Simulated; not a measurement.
# Fe2O3 (C2/c): relaxation of cell and atoms with PBEsol

Aim: the relaxation of cell and atoms of Fe2O3 with PBEsol.

Everything below comes from runs of the program. Logs are shortened: lines on timing, memory, paths and dates and some standing lists are left out, and cuts for length are marked.

### 1 The structure

It takes space group C2/c (No. 15, monoclinic). The conventional cell has a = 8.723 Å, b = 5.036 Å, c = 5.428 Å, α = 90.00°, β = 122.38°, γ = 90.00°. Fe (site symmetry 1) is surrounded by 6 O at 1.93 to 2.13 Å. Around O (site symmetry 1) lie 4 Fe at 1.93 to 2.11 Å. O (site symmetry 2) has 4 Fe at 1.94 to 2.13 Å as nearest neighbours.

### 2 Relaxation of cell and atoms, PBEsol, collinear spin, ferromagnetic start

Input file input.yaml:

```yaml
crystal:
  lattice:
    - [4.3615533019, -2.51777, 0.0]
    - [4.3615533019, 2.51777, 0.0]
    - [-2.9062744645, 0.0, 4.5838597777]
  atoms:
    - { symbol: Fe, position: [0.85527, 0.35527, 0.06581], spin: 3.0 }
    - { symbol: Fe, position: [0.64473, 0.14473, 0.43419], spin: 3.0 }
    - { symbol: Fe, position: [0.14473, 0.64473, 0.93419], spin: 3.0 }
    - { symbol: Fe, position: [0.35527, 0.85527, 0.56581], spin: 3.0 }
    - { symbol: O, position: [0.757, 0.945, 0.752] }
    - { symbol: O, position: [0.055, 0.243, 0.748] }
    - { symbol: O, position: [0.243, 0.055, 0.248] }
    - { symbol: O, position: [0.945, 0.757, 0.252] }
    - { symbol: O, position: [0.441, 0.559, 0.75] }
    - { symbol: O, position: [0.559, 0.441, 0.25] }
hamiltonian:
  xc: pbesol
  pseudopotentials: { kind: paw }
magnetization:
  spin_polarized: true
kpoints:
  mp_grid: { grid: [7, 7, 6] }
scf:
  occupations: { method: fermi_dirac, width: 0.05 }
output:
  forces: true
  stress: true
  eigenvalues: true
relax:
  f_tol: 0.01
  max_steps: 40
  cell: { stress_tol: 0.05 }
```

Potentials or basis: built-in PAW.

On the command line:

```
dft run input.yaml --threads 4 --pin off --max-ram 11264MiB --backend cpu --events-out ev --progress --plain --runs-dir out
```

Log:

```text
Warning: RAYON_NUM_THREADS=4 ignored (pool sized by the plan → 4); use --threads N
Engine: dft, aarch64-unknown-linux-gnu
Pseudopotentials: kind: paw
Pseudopotential: Fe, paw, valence charge 16, recommended cutoff 420 eV (normal), Fe.paw
Pseudopotential: O, paw, valence charge 6, recommended cutoff 420 eV (normal), O.paw
Functional definition: PBEsol
  exchange = pbesol_x
  correlation = pbesol_c
Crystal: 10 atoms, lattice volume = 100.674 Å³
Basis set: ecut = 420 eV, 1935 PW (Γ), exchange–correlation on 72×72×80 points (8 copies of the dense FFT grid, shifted against one another)
Bands: 68, of which v1, the nominal top of the filled ones, is band 50 counted from 1 (49 counted from 0)
Symmetry: 4 space group operations
Space group: C2/c (ITA 15), of the structure as read, at distance tolerance 4.7e-5 Å
Magnetic group: BNS 15.85 (UNI 92), of the structure as read, at distance tolerance 4.7e-5 Å
k-points: 88 of 294
Non-local potential: Fe, projectors of the file, l = 0: 3, l = 1: 2, l = 2: 3, l = 3: 1
Non-local potential: O, projectors of the file, l = 0: 2, l = 1: 2, l = 2: 1
PAW form: soft (Blöchl's): semilocal exchange-correlation on the pseudo side does not see the compensation charge
PAW frozen core: Fe, regenerated for the run's functional, and the local potential with it (the file was generated under x = pbe(κ = 0.804, μ = 0.2195149727645171), c = pbe(β = 0.06672455060314922))
PAW frozen core: O, regenerated for the run's functional, and the local potential with it (the file was generated under x = pbe(κ = 0.804, μ = 0.2195149727645171), c = pbe(β = 0.06672455060314922))
PAW one-centre angular grid: Fe, 590 points (default); XC on 64 Gauss nodes
PAW one-centre angular grid: O, 110 points (default); XC on 64 Gauss nodes
Initial density: superposition of atomic densities (chi_scale 0.1, normalization cell, long waves kept (reshape's long-wave potential 0.01 eV rms))
Starting moments: Σ|m| = 12 μB on 4 of 10 sites
Initial wavefunctions: pseudopotential atomic-orbital guess
Functional: x = pbesol(κ = 0.804, μ = 0.12345679012345678), c = pbesol(β = 0.046)
SCF iter   1: F=—  HF=-21155.015925 eV  |F-HF|=—  |Δ(HF+E_count)|=         —  Δρ=7.98e-2 (↑7.98e-2 ↓5.36e-2)  dr2=1.35e1  dr2_m=5.38e-1  M=11.880 μB ∫|m|=11.909 μB  β_m=0.30  ethr=3.10e-3  ⟨swp⟩=5.7  Hψ=39366  notcnv=0  defer=13
Mixer restart at iter 1: flushing history
preconditioner: auto → Kerker (q_TF=auto, 2.725 Å⁻¹)  [metal: Δε(μ)=0.002 eV  Ē_g=11.091 eV  σ=0.050 eV  W_gap=0.01  n_scr=32 (ndim 8)  ℏωp=30.5 eV  f_vac=0.000  D(μ)=14.47/eV (n_scr^D=210)]
spin=Collinear: Kerker preconditioning applied to the charge; magnetization (m = ρ↑ − ρ↓) channel mixes plain (no charge-response kernel on spin).
SCF iter   2: F=—  HF=-21155.762691 eV  |F-HF|=—  |Δ(HF+E_count)|=   7.47e-1  Δρ=3.60e-2 (↑3.60e-2 ↓2.62e-2)  dr2=2.09e0  dr2_m=3.23e-1  M=12.230 μB ∫|m|=12.246 μB  β_m=0.38  ethr=3.10e-3  ⟨swp⟩=3.7  Hψ=24593  notcnv=0  defer=914
SCF iter   3: F=—  HF=-21156.169054 eV  |F-HF|=—  |Δ(HF+E_count)|=   4.06e-1  Δρ=1.77e-2 (↑1.77e-2 ↓1.72e-2)  dr2=5.84e-1  dr2_m=1.10e-1  M=12.388 μB ∫|m|=12.403 μB  β_m=0.65  ethr=2.09e-3  ⟨swp⟩=2.0  Hψ=16025  notcnv=0  defer=922
SCF iter   4: F=—  HF=-21156.226557 eV  |F-HF|=—  |Δ(HF+E_count)|=   5.75e-2  Δρ=6.21e-3 (↑6.02e-3 ↓6.21e-3)  dr2=1.02e-1  dr2_m=3.28e-3  M=12.646 μB ∫|m|=12.665 μB  β_m=0.82  ethr=5.84e-4  ⟨swp⟩=2.6  Hψ=19512  notcnv=0  defer=921
SCF iter   5: F=—  HF=-21156.263778 eV  |F-HF|=—  |Δ(HF+E_count)|=         —  Δρ=1.00e-2 (↑9.05e-3 ↓1.00e-2)  dr2=1.52e-2  dr2_m=7.88e-2  M=13.234 μB ∫|m|=13.247 μB  β_m=0.82  ethr=1.02e-4  ⟨swp⟩=2.7  Hψ=22046  notcnv=0  defer=923
Mixer restart at iter 5: flushing history
SCF iter   6: F=—  HF=-21156.263797 eV  |F-HF|=—  |Δ(HF+E_count)|=   1.93e-5  Δρ=5.80e-3 (↑5.80e-3 ↓4.92e-3)  dr2=3.60e-3  dr2_m=2.46e-2  M=13.415 μB ∫|m|=13.428 μB  β_m=0.91  ethr=1.52e-5  ⟨swp⟩=2.0  Hψ=19279  notcnv=0  defer=923
SCF iter   7: F=—  HF=-21156.265981 eV  |F-HF|=—  |Δ(HF+E_count)|=   2.18e-3  Δρ=2.14e-3 (↑2.14e-3 ↓1.60e-3)  dr2=8.00e-3  dr2_m=1.35e-4  M=13.624 μB ∫|m|=13.635 μB  β_m=0.71  ethr=3.60e-6  ⟨swp⟩=2.0  Hψ=22966  notcnv=0  defer=923
SCF iter   8: F=—  HF=-21156.263217 eV  |F-HF|=—  |Δ(HF+E_count)|=   2.76e-3  Δρ=3.80e-4 (↑2.69e-4 ↓3.80e-4)  dr2=1.49e-4  dr2_m=3.73e-5  M=13.633 μB ∫|m|=13.645 μB  β_m=0.84  ethr=3.60e-6  ⟨swp⟩=2.0  Hψ=22648  notcnv=0  defer=923
SCF iter   9: F=—  HF=-21156.263289 eV  |F-HF|=—  |Δ(HF+E_count)|=   7.21e-5  Δρ=1.99e-4 (↑8.49e-5 ↓1.99e-4)  dr2=2.89e-5  dr2_m=1.17e-5  M=13.645 μB ∫|m|=13.656 μB  β_m=0.92  ethr=1.49e-7  ⟨swp⟩=2.0  Hψ=21320  notcnv=0  defer=923
[... 207 lines left out ...]
Free energy (F): -21158.185206 eV
Harris-Foulkes:  -21158.185206 eV  (|F-HF|=1.09e-11)
Internal energy: -21158.117292 eV  (E = F + TS)
E sigma→0 (E₀):  -21158.151249 eV
Entropy (-TS):   -0.067914 eV (-6.791 meV/atom)
Fermi energy:    14.589336 eV
--- Per-component energies (eV) ---
  E_band       = -1006.733357
  E_kinetic    = 2450.024027
  E_local      = -11352.906067  (includes V_loc(G=0)·N_el)
  E_nonlocal   = 1166.520774
  E_hartree    = 4638.090416
  E_xc         = -904.377259
  E_vxc        = -1165.569512  (∫ρ·V_xc dr)
  E_paw        = -6241.593673  (= ΣΔE_a)
  E_vpaw       = -1381.001708  (= ΣTr[D̂ρ^β])
  E_aug_tail   = 0.018396  (compensation charges beyond the density's cutoff)
  E_ewald      = -10914.822439
  E_core_change = 0.928534  (= ΣΔE_core)
  E_smearing   = -0.067914  (= −TS)
  E_closure    = 0.000000  (closes the sum)
  Σ components = -21158.185206   (vs F -21158.185206, Δ=0.00e0)
--- Forces (eV/Å), atoms counted from 1 ---
  atom   1  Fe     0.00132999     0.00036032    -0.00254746
  atom   2  Fe    -0.00132999     0.00036032     0.00254746
  atom   3  Fe    -0.00132999    -0.00036032     0.00254746
  atom   4  Fe     0.00132999    -0.00036032    -0.00254746
  atom   5  O      0.00123048    -0.00009828     0.00014379
  atom   6  O     -0.00123048    -0.00009828    -0.00014379
  atom   7  O     -0.00123048     0.00009828    -0.00014379
  atom   8  O      0.00123048     0.00009828     0.00014379
  atom   9  O     -0.00000000    -0.00107681     0.00000000
  atom  10  O      0.00000000     0.00107681     0.00000000
  max |Σ_I F_I| component: 0.00e0 eV/Å
--- Stress (GPa, compression-positive) ---
       -0.006802       0.000000       0.010015
        0.000000      -0.018236      -0.000000
        0.010015      -0.000000      -0.029249
  P = ⅓ Tr σ = -0.0181 GPa (-0.181 kbar)
--- Band table (eV; the first three rows and the last of 176) ---
  k-point 0 ↑: bands = ["-73.3899", "-73.3739", "-73.3736", "-73.3594", "-39.8497", "-39.8205", "-39.7041", "-39.6970", "-39.5828", "-39.5628", "-39.5063", "-39.4920", "-39.4896", "-39.4889", "-39.4266", "-39.4257", "-7.0278", "-4.9924", "-4.9080", "-4.8853", "-4.7338", "-4.7146", "5.5244", "6.6880", "6.7093", "6.7956", "6.9007", "6.9253", "7.8601", "7.8952", "7.9991", "8.0748", "8.2000", "8.7877", "9.6512", "10.1828", "10.1889", "11.1897", "11.3381", "11.4096", "11.8782", "12.5745", "12.6092", "12.8852", "12.9591", "13.0027", "13.0389", "13.0586", "13.6942", "14.0602", "14.0687", "14.1388", "15.0490", "15.0852", "15.1578", "15.2372", "16.9310", "16.9350", "17.1102", "17.1212", "20.2136", "23.4856", "26.3164", "26.8124", "26.9715", "27.2131", "27.8742", "27.9565"]
  k-point 1 ↑: bands = ["-73.3892", "-73.3772", "-73.3704", "-73.3600", "-39.8465", "-39.8206", "-39.7054", "-39.6987", "-39.5818", "-39.5646", "-39.5065", "-39.4937", "-39.4905", "-39.4862", "-39.4261", "-39.4254", "-6.9131", "-5.1276", "-4.9348", "-4.8744", "-4.7496", "-4.7261", "5.8094", "6.7224", "6.7395", "6.8117", "6.9459", "6.9848", "7.7481", "7.7740", "7.7987", "8.1868", "8.3052", "8.9858", "9.6576", "10.0315", "10.0347", "10.6866", "11.2271", "11.2869", "12.2158", "12.7389", "12.7470", "12.9176", "12.9295", "12.9607", "13.0573", "13.0796", "13.6051", "14.0068", "14.1153", "14.1184", "15.0762", "15.1147", "15.2811", "15.3570", "16.7978", "16.8023", "16.9916", "17.0074", "20.6231", "23.4874", "26.4364", "26.8972", "27.0593", "27.2661", "27.5938", "27.7012"]
  k-point 2 ↑: bands = ["-73.3872", "-73.3808", "-73.3671", "-73.3616", "-39.8383", "-39.8226", "-39.7075", "-39.7029", "-39.5790", "-39.5691", "-39.5058", "-39.4987", "-39.4877", "-39.4850", "-39.4251", "-39.4247", "-6.5866", "-5.5646", "-4.9026", "-4.8448", "-4.7914", "-4.7581", "6.4358", "6.8308", "6.8385", "7.0053", "7.0588", "7.0652", "7.2941", "7.7484", "7.7659", "8.1844", "8.2823", "9.1259", "9.4324", "9.9657", "9.9748", "10.1743", "10.8189", "10.8493", "12.6822", "12.8394", "12.9249", "12.9825", "12.9900", "13.0206", "13.2358", "13.3204", "13.4189", "13.6761", "14.0308", "14.0484", "15.3198", "15.3409", "15.5724", "15.6341", "16.4524", "16.4643", "16.6633", "16.6956", "21.5961", "23.3000", "26.7557", "27.0549", "27.2261", "27.2678", "27.3215", "27.5058"]
  k-point 87 ↓: bands = ["-72.3202", "-72.3202", "-72.3041", "-72.3041", "-38.7201", "-38.7201", "-38.5872", "-38.5872", "-38.5543", "-38.5543", "-38.5170", "-38.5170", "-38.4879", "-38.4879", "-38.4529", "-38.4529", "-5.8161", "-5.8161", "-4.9127", "-4.9127", "-4.8132", "-4.8132", "6.3117", "6.3117", "7.0372", "7.0372", "7.5260", "7.5260", "8.0068", "8.0068", "8.5576", "8.5576", "9.0136", "9.0136", "9.5825", "9.5825", "10.1925", "10.1925", "11.0702", "11.0702", "13.1144", "13.1144", "14.0313", "14.0313", "14.2336", "14.2336", "14.5527", "14.5527", "14.6153", "14.6153", "14.9576", "14.9576", "15.9571", "15.9571", "16.4301", "16.4301", "16.7866", "16.7866", "17.0076", "17.0076", "23.5935", "23.5935", "24.9248", "24.9248", "26.8791", "26.8791", "28.2236", "28.2236"]
--- Relaxed structure (10 steps of the walk, 9 accepted, 2 SCFs on fresh bases) ---
  F+E_penalty+E_count = -21158.18520597 eV   max|allowed force component| = 2.547e-3 eV/Å   (the final SCF, on the basis selected at the relaxed cell)
  cell:  # Å, volume = 84.0245 Å³
    - [4.089384554814149, -2.3365223021025376, -0.012497990717524035]
    - [4.089384554814149, 2.3365223021025376, -0.012497990717524035]
    - [-2.738052734315293, 0.0, 4.405285157201318]
  atoms:
    - { symbol: Fe, position: [0.8438265799925281, 0.3438246997064161, 0.03599071092769485] }
    - { symbol: Fe, position: [0.656175300293584, 0.15617342000747186, 0.4640092890723051] }
    - { symbol: Fe, position: [0.15617342000747195, 0.656175300293584, 0.9640092890723051] }
    - { symbol: Fe, position: [0.34382469970641616, 0.8438265799925282, 0.5359907109276948] }
    - { symbol: O, position: [0.7488999808411378, 0.9354141821880488, 0.7463762516129143] }
    - { symbol: O, position: [0.06458581781195122, 0.25110001915886226, 0.7536237483870855] }
    - { symbol: O, position: [0.2511000191588623, 0.06458581781195125, 0.2536237483870856] }
    - { symbol: O, position: [0.935414182188049, 0.748899980841138, 0.2463762516129143] }
    - { symbol: O, position: [0.4347436829718733, 0.565256317028127, 0.7499999999999999] }
    - { symbol: O, position: [0.565256317028127, 0.4347436829718733, 0.24999999999999997] }
```

It took 4.6 min on 4 threads of Arm Neoverse V2, shared host; peak memory 1.1 GiB.

What came out:

```
Free energy                            : -21158.1852 eV
Relaxed volume                         : 8.40 Å³/atom
Relaxed cell                           : a = 4.710 Å, b = 4.710 Å, c = 5.187 Å, α = 117.43°, β = 117.43°, γ = 59.48°
Space group after relaxing (to 0.05 Å) : C2/c (No. 15)
Energy gained by relaxing              : 192.2 meV/atom
Ionic steps                            : 11
Pressure after relaxing                : 0.0 GPa
Band gap on the k mesh                 : none (metal or under the smearing width)
Net moment                             : 4.00 μB per cell
Absolute moment                        : 4.08 μB per cell
Site moments                           : Fe +0.85; O +0.03, +0.04 μB
```

Forces in eV/Å, atoms in the order of the input:
```
Fe   0.001  0.000 -0.003
Fe  -0.001  0.000  0.003
Fe  -0.001  0.000  0.003
Fe   0.001  0.000 -0.003
O    0.001  0.000  0.000
O   -0.001  0.000  0.000
O   -0.001  0.000  0.000
O    0.001  0.000  0.000
O    0.000 -0.001  0.000
O    0.000  0.001  0.000
```

Step by step:
```csv
step,energy change (eV),largest force (eV/Å),volume (Å³)
1,0.0000,0.9549,100.67
2,-0.5359,0.9274,97.22
3,-1.7307,0.8466,86.29
4,-1.9313,0.2848,85.21
5,-1.9605,0.0558,83.63
6,-1.9622,0.0417,84.26
7,-1.9624,0.0371,84.25
8,-1.9626,0.0069,84.24
9,-1.9214,0.0064,84.24
10,-1.9234,0.0029,84.02
11,-1.9219,0.0029,84.02
```

Final structure:
```yaml
crystal:
  lattice:
    - [4.08938, -2.33652, -0.01250]
    - [4.08938, 2.33652, -0.01250]
    - [-2.73805, 0.00000, 4.40529]
  atoms:
    - { symbol: Fe, position: [0.84383, 0.34382, 0.03599] }
    - { symbol: Fe, position: [0.65618, 0.15617, 0.46401] }
    - { symbol: Fe, position: [0.15617, 0.65618, 0.96401] }
    - { symbol: Fe, position: [0.34382, 0.84383, 0.53599] }
    - { symbol: O, position: [0.74890, 0.93541, 0.74638] }
    - { symbol: O, position: [0.06459, 0.25110, 0.75362] }
    - { symbol: O, position: [0.25110, 0.06459, 0.25362] }
    - { symbol: O, position: [0.93541, 0.74890, 0.24638] }
    - { symbol: O, position: [0.43474, 0.56526, 0.75000] }
    - { symbol: O, position: [0.56526, 0.43474, 0.25000] }
```

Caveat: the volume moved by over 15 %; the plane-wave basis is chosen anew once the cell has moved, so the energies of steps on either side of that aren't comparable; the pressure holds a Pulay correction of +1.1 GPa for the finite cutoff; semilocal functionals often make such compounds metallic where correlation or magnetic order opens a gap, which also shifts bond lengths; only a ferromagnetic start was run, and an antiferromagnetic order may lie lower in energy; the PAW data sets come from PBE, with cores solved anew for the run's functional, which leaves a small shift of forces and pressure.

### 3 The reference run

An earlier run on the cell as given: functional PBEsol; potentials or basis built-in PAW; cutoff 420 eV (not typed: the program's choice for these potentials); k mesh 7 × 7 × 6; occupations fermi-dirac, width 0.05 eV; collinear spin, ferromagnetic start; starting moments [3.0, 3.0, 3.0, 3.0, 0.0, 0.0, 0.0, 0.0, 0.0, 0.0] μB.

- Pressure: -12.6 GPa
- Largest force: 0.955 eV/Å
- Band gap on the k mesh: none (metal or under the smearing width)
- Net moment: 13.65 μB per cell
- Absolute moment: 13.66 μB per cell
- Site moments: Fe +2.84; O +0.15 μB
